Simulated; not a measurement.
PdRh: the effect of functional

PdRh:

```xyz
2
Lattice="1.3606 0.7855 4.4345 -1.3606 0.7855 4.4345 0.0000 -1.5711 4.4345" Properties=species:S:1:pos:R:3 pbc="T T T"
Pd    0.0000    0.0000    0.0000
Rh    0.0000    0.0000    6.6517
```

The cell comes from a database or a generator and needn't be the stable form of this composition.

The cell isn't the ideal one: volume scaled by 0.96.

Alike in all runs:

| Quantity | Value |
| --- | --- |
| Program | unnamed code |
| Task | single point |
| Potentials or basis | built-in PAW |
| k mesh | 11 × 11 × 11 |
| Occupations | fermi-dirac, width 0.05 eV |
| Spin | no spin polarisation |

```tsv
functional	cutoff	pressure (GPa)
LDA	420 eV (not typed: the program's choice for these potentials)	-9.3
PBEsol	420 eV (not typed: the program's choice for these potentials)	-3.3
r2SCAN	500 eV (not typed: the program's choice for these potentials)	?
```

Problem. What does the run with functional r2SCAN give?

Solution. Pressure 1.3 GPa.

Caveats: the PAW data sets come from PBE, with cores solved anew for the run's functional, which leaves a small shift of forces and pressure.

Wall times with 2 atoms in the input: LDA single point, 3.1 s; PBEsol single point, 5.5 s; r2SCAN single point, 8.6 s. They ran on one thread of Intel Xeon at 2.3 GHz. The times give a sense of scale, and aren't a controlled comparison. The hosts were shared with other jobs. The program was a development build.
